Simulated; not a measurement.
Crystal: SrMn2As2.

```
CELL_PARAMETERS angstrom
4.07631 0.00000 0.00000
-2.03815 3.53019 0.00000
0.00000 0.00000 7.35147
ATOMIC_POSITIONS crystal
Sr 0.00000 0.00000 0.00000
As 0.33333 0.66667 0.28204
As 0.66667 0.33333 0.71796
Mn 0.33333 0.66667 0.61232
Mn 0.66667 0.33333 0.38768
```

The cell is a database's computed one.

Below is the output of the program for this cell. Logs are shortened: lines on timing, memory, paths and dates and some standing lists are left out, and cuts for length are marked.

```text
Warning: RAYON_NUM_THREADS=2 ignored (pool sized by the plan → 2); use --threads N
Engine: dft, x86_64-unknown-linux-gnu
Pseudopotentials: kind: paw
Pseudopotential: Sr, paw, valence charge 10, recommended cutoff 420 eV (normal), Sr.paw
Pseudopotential: As, paw, valence charge 15, recommended cutoff 420 eV (normal), As.paw
Pseudopotential: Mn, paw, valence charge 15, recommended cutoff 420 eV (normal), Mn.paw
Functional definition: PBEsol
  exchange = pbesol_x
  correlation = pbesol_c
Crystal: 5 atoms, lattice volume = 105.789 Å³
Basis set: ecut = 420 eV, 2053 PW (Γ), exchange–correlation on 60×60×100 points (8 copies of the dense FFT grid, shifted against one another)
Bands: 47, of which v1, the nominal top of the filled ones, is band 35 counted from 1 (34 counted from 0)
Symmetry: 12 space group operations
Space group: P-3m1 (ITA 164), of the structure as read, at distance tolerance 4.7e-5 Å
Magnetic group: BNS 164.85 (UNI 1315), of the structure as read, at distance tolerance 4.7e-5 Å
k-points: 35 of 256
Non-local potential: Sr, projectors of the file, l = 0: 3, l = 1: 2, l = 2: 2
Non-local potential: As, projectors of the file, l = 0: 2, l = 1: 2, l = 2: 3, l = 3: 1
Non-local potential: Mn, projectors of the file, l = 0: 3, l = 1: 2, l = 2: 3, l = 3: 1
PAW form: soft (Blöchl's): semilocal exchange-correlation on the pseudo side does not see the compensation charge
[... 38 lines left out ...]
Internal energy: -20857.705856 eV  (E = F + TS)
E sigma→0 (E₀):  -20857.725171 eV
Entropy (-TS):   -0.038630 eV (-7.726 meV/atom)
Fermi energy:    10.757278 eV
--- Per-component energies (eV) ---
  E_band       = -1106.622904
  E_kinetic    = 1062.416154
  E_local      = -10020.095416  (includes V_loc(G=0)·N_el)
  E_nonlocal   = -638.972752
  E_hartree    = 4642.425806
  E_xc         = -553.858761
  E_vxc        = -609.107374  (∫ρ·V_xc dr)
  E_paw        = -8777.855519  (= ΣΔE_a)
  E_vpaw       = -185.709372  (= ΣTr[D̂ρ^β])
  E_aug_tail   = -0.000003  (compensation charges beyond the density's cutoff)
  E_ewald      = -6574.171872
  E_core_change = 2.406505  (= ΣΔE_core)
  E_smearing   = -0.038630  (= −TS)
  E_closure    = -0.000000  (closes the sum)
  Σ components = -20857.744486   (vs F -20857.744486, Δ=0.00e0)
--- Forces (eV/Å), atoms counted from 1 ---
  atom   1  Sr     0.00000000    -0.00000000     0.00000000
  atom   2  As     0.00000000    -0.00000000     0.31891536
  atom   3  As    -0.00000000     0.00000000    -0.31891536
  atom   4  Mn    -0.00000000    -0.00000000    -0.13132188
  atom   5  Mn     0.00000000     0.00000000     0.13132188
  max |Σ_I F_I| component: 2.78e-17 eV/Å
--- Stress (GPa, compression-positive) ---
       -4.616920      -0.000000      -0.000000
       -0.000000      -4.616920       0.000000
       -0.000000       0.000000      -4.597207
  P = ⅓ Tr σ = -4.6103 GPa (-46.103 kbar)
--- Band table (eV; the first three rows and the last of 70) ---
  k-point 0 ↑: bands = ["-69.3709", "-69.3590", "-38.3259", "-38.3259", "-38.2893", "-38.2893", "-38.1482", "-38.1136", "-24.4774", "-24.4771", "-24.4769", "-24.4769", "-24.4768", "-24.4768", "-24.4627", "-24.4627", "-24.4623", "-24.4623", "-24.3556", "-6.5454", "-6.3397", "-6.3397", "-1.1220", "-0.0166", "5.9356", "7.1496", "7.1496", "7.1743", "7.3874", "7.3874", "8.7672", "8.7672", "9.2041", "9.6111", "9.6111", "11.5429", "11.5429", "12.0649", "12.4305", "12.8286", "12.8286", "13.4165", "14.1578", "14.5012", "14.5012", "14.9703", "14.9703"]
  k-point 1 ↑: bands = ["-69.3709", "-69.3590", "-38.3259", "-38.3259", "-38.2893", "-38.2893", "-38.1482", "-38.1136", "-24.4780", "-24.4769", "-24.4769", "-24.4768", "-24.4768", "-24.4765", "-24.4626", "-24.4626", "-24.4624", "-24.4624", "-24.3556", "-6.5481", "-6.3397", "-6.3397", "-1.0034", "-0.1724", "6.0876", "7.1126", "7.1126", "7.1466", "7.4256", "7.4256", "8.7960", "8.7960", "9.1959", "9.5868", "9.5868", "11.1156", "11.6438", "11.6438", "12.5013", "12.5013", "13.4746", "13.7428", "14.0564", "14.5170", "14.5170", "15.4373", "15.4373"]
  k-point 2 ↑: bands = ["-69.3709", "-69.3590", "-38.3259", "-38.3259", "-38.2893", "-38.2893", "-38.1482", "-38.1136", "-24.4783", "-24.4768", "-24.4768", "-24.4768", "-24.4768", "-24.4762", "-24.4626", "-24.4626", "-24.4624", "-24.4624", "-24.3556", "-6.5507", "-6.3397", "-6.3397", "-0.8137", "-0.3982", "6.2616", "7.0830", "7.0830", "7.0992", "7.4564", "7.4564", "8.8259", "8.8259", "9.1883", "9.5618", "9.5618", "10.6870", "11.8652", "11.8652", "12.1062", "12.1062", "13.5926", "13.8788", "14.4885", "14.4885", "14.8116", "16.1839", "16.1839"]
  k-point 34 ↓: bands = ["-66.4145", "-66.4126", "-35.4469", "-35.4421", "-35.3383", "-35.3089", "-35.3013", "-35.2830", "-24.5086", "-24.4998", "-24.4995", "-24.4991", "-24.4903", "-24.4901", "-24.4864", "-24.4848", "-24.4847", "-24.4846", "-24.3212", "-6.5970", "-6.5061", "-6.4360", "0.0123", "0.1773", "6.5410", "6.6637", "7.5077", "7.5663", "8.2578", "8.3531", "10.2238", "10.6637", "10.8399", "10.8672", "11.6710", "11.9667", "12.0574", "12.4447", "12.6235", "13.2248", "14.0712", "14.5725", "15.9540", "16.4947", "17.0026", "17.5236", "17.5238"]
```

**Question.** Write the input and the command behind it.

**Answer.** Single point with PBEsol, collinear spin, ferromagnetic start. The files as run (others can give the same):

input.yaml
```yaml
crystal:
  lattice:
    - [4.0763099881, 0.0, 0.0]
    - [-2.0381549941, 3.5301880034, 0.0]
    - [0.0, 0.0, 7.351467]
  atoms:
    - { symbol: Sr, position: [0.0, 0.0, 0.0] }
    - { symbol: As, position: [0.3333333333, 0.6666666667, 0.282043] }
    - { symbol: As, position: [0.6666666667, 0.3333333333, 0.717957] }
    - { symbol: Mn, position: [0.3333333333, 0.6666666667, 0.612317], spin: 4.0 }
    - { symbol: Mn, position: [0.6666666667, 0.3333333333, 0.387683], spin: 4.0 }
hamiltonian:
  xc: pbesol
  pseudopotentials: { kind: paw }
magnetization:
  spin_polarized: true
kpoints:
  mp_grid: { grid: [8, 8, 4] }
scf:
  occupations: { method: fermi_dirac, width: 0.05 }
output:
  forces: true
  stress: true
  eigenvalues: true
```

Potentials or basis: built-in PAW.
Launch:
```bash
$ dft run input.yaml --threads 2 --pin off --max-ram 5632MiB --backend cpu --events-out ev --progress --plain --runs-dir out
```

Caveat: the magnetic or orbital state may not be the lowest; only a ferromagnetic start was run, and an antiferromagnetic order may lie lower in energy; the PAW data sets come from PBE, with cores solved anew for the run's functional, which leaves a small shift of forces and pressure.
